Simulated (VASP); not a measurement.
# TiTe (P6_3/mmc) in VASP: notebook

One crystal, TiTe, is run at these levels: PBE; tasks: single point.

Everything below comes from runs of VASP 6.6.1. Logs are shortened: lines on timing, memory, paths and dates and some standing lists are left out, and cuts for length are marked.

**1. The crystal as given**

It takes space group P6_3/mmc (No. 194, hexagonal). Conventional cell: a = 3.834 Å, b = 3.834 Å, c = 6.390 Å, α = 90.00°, β = 90.00°, γ = 120.00°. Ti (site symmetry -3m) has 6 Te at 2.73 Å as nearest neighbours. Te (site symmetry -6m2) has 6 Ti at 2.73 Å as nearest neighbours.

**2. Single point, PBE, collinear spin, typed start**

The input, INCAR:

```
SYSTEM = TiTe
ALGO = Normal
EDIFF = 1E-7
ENCUT = 520
GGA = PE
ISIF = 2
ISMEAR = -1
ISPIN = 2
LASPH = .True.
LCHARG = .False.
LMAXMIX = 4
LORBIT = 11
LREAL = .False.
LWAVE = .False.
MAGMOM = 1 1 0 0
NBANDS = 30
NELM = 150
PREC = Accurate
SIGMA = 0.1
```

The input, KPOINTS:

```
k-points
0
Gamma
  7 7 4
  0 0 0
```

The input, POSCAR:

```
TiTe
1.0
    3.8339993900      0.0000000000      0.0000000000
   -1.9169997000      3.3203408700      0.0000000000
    0.0000000000      0.0000000000      6.3900000000
Ti Te
2 2
Direct
    0.0000000000      0.0000000000      0.0000000000
    0.0000000000      0.0000000000      0.5000000000
    0.3333333300      0.6666666700      0.2500000000
    0.6666666700      0.3333333300      0.7500000000
```

Potentials or basis: VASP PAW PBE potentials, release 64 (Ti_sv, Te).

Command:

```bash
cat potpaw_PBE.64/Ti_sv/POTCAR potpaw_PBE.64/Te/POTCAR > POTCAR
mpirun -np 1 vasp_std > vasp.out
```

OUTCAR:

```text
SYSTEM = TiTe
   EDIFF = 1E-7
   ENCUT = 520
   GGA = PE
   ISIF = 2
   ISMEAR = -1
   ISPIN = 2
   LASPH = .True.
   LORBIT = 11
   LREAL = .False.
   NELM = 150
   PREC = Accurate

 ion  position               nearest neighbor table
   1  0.000  0.000  0.000-   3 2.73   4 2.73   4 2.73   3 2.73   4 2.73   3 2.73
   2  0.000  0.000  0.500-   3 2.73   4 2.73   4 2.73   3 2.73   4 2.73   3 2.73
   3  0.333  0.667  0.250-   1 2.73   2 2.73   1 2.73   2 2.73   1 2.73   2 2.73
   4  0.667  0.333  0.750-   1 2.73   2 2.73   1 2.73   2 2.73   1 2.73   2 2.73

  LATTYP: Found a hexagonal cell.
 ALAT       =     3.8339993900
 C/A-ratio  =     1.6666669318

  Lattice vectors:

 A1 = (   3.8339993900,   0.0000000000,   0.0000000000)
 A2 = (  -1.9169997000,   3.3203408700,   0.0000000000)
 A3 = (   0.0000000000,   0.0000000000,   6.3900000000)

Analysis of symmetry for initial positions (statically):
=====================================================================
 Subroutine PRICEL returns:
 Original cell was already a primitive cell.

 Routine SETGRP: Setting up the symmetry group for a
 hexagonal supercell.

 Subroutine GETGRP returns: Found 24 space group operations
 (whereof 12 operations were pure point group operations)
 out of a pool of 24 trial point group operations.

The static configuration has the point symmetry D_3d.
 The point group associated with its full space group is D_6h.

Analysis of symmetry for dynamics (positions and initial velocities):
=====================================================================
 Subroutine PRICEL returns:
 Original cell was already a primitive cell.

 Routine SETGRP: Setting up the symmetry group for a
 hexagonal supercell.

 Subroutine GETGRP returns: Found 24 space group operations
 (whereof 12 operations were pure point group operations)
 out of a pool of 24 trial point group operations.

The dynamic configuration has the point symmetry D_3d.
 The point group associated with its full space group is D_6h.

Analysis of structural, dynamic, and magnetic symmetry:
=====================================================================
 Subroutine PRICEL returns:
 Original cell was already a primitive cell.

 Routine SETGRP: Setting up the symmetry group for a
 hexagonal supercell.

 Subroutine GETGRP returns: Found 24 space group operations
 (whereof 12 operations were pure point group operations)
 out of a pool of 24 trial point group operations.

The overall configuration has the point symmetry D_3d.
[... 130 lines left out ...]
   AEXX    =    0.0000 exact exchange contribution
   IVDW    =     0    specifies the selected vdW correction
   LEPSILON=     F    determine dielectric tensor
   LRPA    =     F    only Hartree local field effects (RPA)
 spin polarized calculation
  energy-cutoff  :      520.00
  volume of cell :       81.35
 maximum number of plane-waves:      2206
 NGX is ok and might be reduce to    30
   NGX = 15   NGY = 15   NGZ = 23

 number of electron      35.9999991 magnetization       0.0005400

 Free energy of the ion-electron system (eV)
  ---------------------------------------------------
  ext. energy  EPLUGINS =         0.00000000
  ---------------------------------------------------
  free energy    TOTEN  =       -24.08327341 eV

  energy without entropy =      -23.94503199  energy(sigma->0) =      -24.01415270

 E-fermi :  10.3204     XC(G=0): -11.0646

 val. band max:       10.3153522485   @ k =   0.1429   0.1429   0.2500
 cond. band min:      10.3509099814   @ k =   0.4286   0.1429   0.0000
 fundamental gap:      0.0355577329
 Fermi energy:        10.3203907607

 spin component 1

 k-point     1 :       0.0000    0.0000    0.0000
  band No.  band energies     occupation
      1     -46.9699      1.00000
      2     -46.9554      1.00000
      3     -23.3227      1.00000
      4     -23.3227      1.00000
      5     -23.3062      1.00000
      6     -23.3043      1.00000
[... 781 lines left out ...]
     29      16.3627      0.00000
     30      16.3627      0.00000
 Fermi energy:        10.3203907607

 spin component 2

 k-point     1 :       0.0000    0.0000    0.0000
  band No.  band energies     occupation
      1     -46.9697      1.00000
      2     -46.9552      1.00000
      3     -23.3225      1.00000
      4     -23.3225      1.00000
      5     -23.3060      1.00000
      6     -23.3041      1.00000
[... 781 lines left out ...]
     29      16.3628      0.00000
     30      16.3628      0.00000

------------------------ aborting loop because EDIFF is reached ----------------------------------------

  FORCE on cell =-STRESS in cart. coord.  units (eV):
  Direction    XX          YY          ZZ          XY          YZ          ZX
  --------------------------------------------------------------------------------------
  -------------------------------------------------------------------------------------
  Total        3.4677230      3.4677230      6.4949075     -0.0000000     -0.0000000     -0.0000000
  in kB       68.2997965     68.2997965    127.9228072     -0.0000001     -0.0000000     -0.0000000
  external PRESSURE =      88.1741334 kB  Pullay stress =       0.0000000 kB

 VOLUME and BASIS-vectors are now :
 -----------------------------------------------------------------------------
  energy-cutoff  :      520.00
  volume of cell :       81.35
      direct lattice vectors                 reciprocal lattice vectors
     3.833999390  0.000000000  0.000000000     0.260824246  0.150586949  0.000000000
    -1.916999700  3.320340870  0.000000000     0.000000000  0.301173897  0.000000000
     0.000000000  0.000000000  6.390000000     0.000000000  0.000000000  0.156494523

 POSITION                                       TOTAL-FORCE (eV/Angst)
 -----------------------------------------------------------------------------------
      0.00000      0.00000      0.00000         0.000000     -0.000000      0.000000
      0.00000      0.00000      3.19500        -0.000000     -0.000000      0.000000
     -0.00000      2.21356      1.59750         0.000000     -0.000000     -0.000000
      1.91700      1.10678      4.79250        -0.000000      0.000000     -0.000000
 -----------------------------------------------------------------------------------
    total drift:                                0.000000     -0.000000      0.000000

  FREE ENERGIE OF THE ION-ELECTRON SYSTEM (eV)
  ---------------------------------------------------
  free  energy   TOTEN  =       -24.0832734124 eV

  energy  without entropy=      -23.9450319872  energy(sigma->0) =      -24.01415270

 total charge

# of ion       s       p       d       tot
------------------------------------------
    1        2.149   6.105   2.074  10.328
    2        2.149   6.105   2.074  10.328
    3        1.334   2.130   0.095   3.560
    4        1.334   2.130   0.095   3.560
--------------------------------------------------
tot          6.967  16.471   4.339  27.777

 magnetization (x)

# of ion       s       p       d       tot
------------------------------------------
    1        0.000   0.000   0.000   0.000
    2        0.000   0.000   0.000   0.000
    3       -0.000  -0.000   0.000  -0.000
    4       -0.000  -0.000   0.000  -0.000
--------------------------------------------------
tot          0.000  -0.000   0.000   0.000
```

OSZICAR:

```text
N       E                     dE             d eps       ncg     rms          rms(c)
DAV:   1     0.381631728792E+03    0.38163E+03   -0.16376E+04  2880   0.126E+03
DAV:   2     0.125886430507E+02   -0.36904E+03   -0.35565E+03  2952   0.379E+02
DAV:   3    -0.229070015731E+02   -0.35496E+02   -0.34613E+02  4302   0.109E+02
[... 10 lines left out ...]
DAV:  14    -0.240831613226E+02   -0.13865E-03   -0.23599E-04  3298   0.602E-02    0.356E-02
DAV:  15    -0.240832533763E+02   -0.92054E-04   -0.31574E-04  3158   0.719E-02    0.144E-02
DAV:  16    -0.240832715745E+02   -0.18198E-04   -0.13194E-04  3640   0.459E-02    0.826E-03
DAV:  17    -0.240832731095E+02   -0.15349E-05   -0.35815E-06  3538   0.128E-02    0.353E-03
DAV:  18    -0.240832733878E+02   -0.27834E-06   -0.38331E-07  2904   0.352E-03    0.230E-03
DAV:  19    -0.240832734124E+02   -0.24641E-07   -0.92212E-08  1950   0.170E-03
   1 F= -.24083273E+02 E0= -.24014153E+02  d E =-.138241E+00  mag=     0.0001
```

stdout:

```text
POSCAR found type information on POSCAR TiTe
 POSCAR found :  2 types and       4 ions
 scaLAPACK will be used
 LDA part: xc-table for (Slater+PW92), standard interpolation
 POSCAR, INCAR and KPOINTS ok, starting setup
 FFT: planning ... GRIDC
 FFT: planning ... GRID_SOFT
 FFT: planning ... GRID
 WAVECAR not read
 entering main loop
```

Wall time 78 s (1 thread of Intel Xeon Platinum 8559C (Emerald Rapids), shared host); peak memory 0.28 GiB.

Results:

| Property | Result |
| --- | --- |
| Free energy | -24.0833 eV |
| Pressure | 8.8 GPa |
| Band gap on the k mesh | none (metal or under the smearing width) |
| Net moment | 0.00 μB per cell |
| Valence electrons inside the program's atomic spheres | Ti 10.33; Te 3.56 |

Levels at points of the mesh, in eV from the Fermi level:
Spin up:
| k point | band 16 | band 17 | band 18 | band 19 | band 20 | band 21 |
| --- | --- | --- | --- | --- | --- | --- |
| (0.00, 0.00, 0.00) | -0.85 | -0.85 | -0.58 | -0.58 | -0.43 | -0.43 |
| (0.00, 0.00, 0.50) | -2.91 | -0.05 | -0.05 | -0.05 | -0.05 | 0.30 |
Spin down:
| k point | band 14 | band 15 | band 16 | band 17 | band 18 | band 19 | band 20 | band 21 | band 22 | band 23 |
| --- | --- | --- | --- | --- | --- | --- | --- | --- | --- | --- |
| (0.00, 0.00, 0.00) | -1.69 | -1.06 | -0.85 | -0.85 | -0.58 | -0.58 | -0.43 | -0.43 | 0.96 | 0.96 |
| (0.00, 0.00, 0.50) | -2.91 | -2.91 | -2.91 | -0.05 | -0.05 | -0.05 | -0.05 | 0.30 | 0.30 | 2.59 |

The run has no spin-orbit coupling, so splittings on Te are missing.

**3. Single point, PBE, collinear spin, typed start**

The input, INCAR:

```
SYSTEM = TiTe
PREC = Accurate ; ENCUT = 520
EDIFF = 1E-7 ; ISMEAR = -1
SIGMA = 0.1 ; LREAL = .False.
LASPH = .True. ; NELM = 150
ALGO = Normal ; ISIF = 2
LWAVE = .False. ; LCHARG = .False.
ISPIN = 2 ; MAGMOM = 1 -1 0 0
LORBIT = 11 ; LMAXMIX = 4
GGA = PE ; NBANDS = 30
```

The input, KPOINTS:

```
Automatic mesh
0
Gamma
  7 7 4
  0 0 0
```

POSCAR is that of step 2.

Potentials or basis: VASP PAW PBE potentials, release 64 (Ti_sv, Te).

Command:

```bash
cat potpaw_PBE.64/Ti_sv/POTCAR potpaw_PBE.64/Te/POTCAR > POTCAR
mpirun -np 1 vasp_std > vasp.out
```

Run time: 89 s. Hardware: 1 thread of Intel Xeon Platinum 8559C (Emerald Rapids), shared host; peak memory 0.28 GiB.

The run converged. Its results:

- Free energy: -24.0833 eV
- Pressure: 8.8 GPa
- Band gap on the k mesh: none (metal or under the smearing width)
- Net moment: 0.00 μB per cell
- Valence electrons inside the program's atomic spheres: Ti 10.33; Te 3.56

Stress tensor (GPa, compression positive):
```
 6.83  0.00  0.00
 0.00  6.83  0.00
 0.00  0.00 12.79
```

Levels at points of the mesh, in eV from the Fermi level:
Spin up:
| k point | band 14 | band 15 | band 16 | band 17 | band 18 | band 19 | band 20 | band 21 | band 22 | band 23 |
| --- | --- | --- | --- | --- | --- | --- | --- | --- | --- | --- |
| (0.00, 0.00, 0.00) | -1.69 | -1.06 | -0.85 | -0.85 | -0.58 | -0.58 | -0.43 | -0.43 | 0.96 | 0.96 |
| (0.00, 0.00, 0.50) | -2.91 | -2.91 | -2.91 | -0.05 | -0.05 | -0.05 | -0.05 | 0.30 | 0.30 | 2.59 |
Spin down:
```tsv
k point	band 16	band 17	band 18	band 19	band 20	band 21
(0.00, 0.00, 0.00)	-0.85	-0.85	-0.58	-0.58	-0.43	-0.43
(0.00, 0.00, 0.50)	-2.91	-0.05	-0.05	-0.05	-0.05	0.30
```

Spin-orbit coupling is left out, which matters for the levels of Te.
